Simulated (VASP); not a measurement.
GaAs under changes of volume

One of the cells (20.288 Å³/atom); the others are scaled copies at fixed shape and fractional positions:

```
As Ga
1.0
     2.69278    0.00000    0.00000
     0.00000    5.30438    0.00000
     0.00000    0.00000    2.84079
As Ga
1 1
Direct
  0.00000 0.00000 0.00061
  0.00000 0.50000 0.64939
```

Measurements of this composition are mostly on another form, of space group No. 216.

```yaml
Program: VASP 6.6.1
Functional: PBE
Potentials_or_basis: VASP PAW PBE potentials, release 64 (As, Ga_d)
Cutoff: 520 eV
k_mesh: 10 × 5 × 9
Occupations: fermi-dirac, width 0.05 eV
Spin: no spin polarisation
```

| volume (Å³/atom) | energy over the lowest point (meV/atom) | pressure (GPa) | largest force (eV/Å) |
| --- | --- | --- | --- |
| 18.697 | ? | ? | ? |
| 19.095 | 6.03 | 2.9 | 0.042 |
| 19.493 | 0.69 | 1.4 | 0.051 |
| 20.288 | 0.00 | -1.1 | 0.066 |
| 20.686 | 4.01 | -2.2 | 0.073 |
| 21.084 | 10.53 | -3.1 | 0.078 |

Problem. What does the run at 18.697 Å³/atom give?

Solution. Energy over the lowest point 15.21 meV/atom; pressure 4.5 GPa; largest force 0.032 eV/Å.

Worked out: A Birch-Murnaghan fit of order 3 (a polynomial in V^(-2/3)) to the other rows has its minimum at 19.93 Å³/atom with B0 = V·E''(V) = 62 GPa and B' = 4.2 at fixed shape and positions, which overstates the stiffness. It gives 15.21 meV/atom at 18.697 Å³/atom, against the run's 15.21, and -dE/dV = 4.5 GPa, against 4.5.

Energies are extrapolated to zero smearing.

Run times: 5 timed runs behind this (PBE equation of state; inputs of 2 atoms) took 17 s of wall time each, on one MPI rank of Intel Xeon 6975P-C (Granite Rapids). Launch command: `mpirun -np 1 vasp_std > vasp.out`. The hosts were shared, so the times are rough.
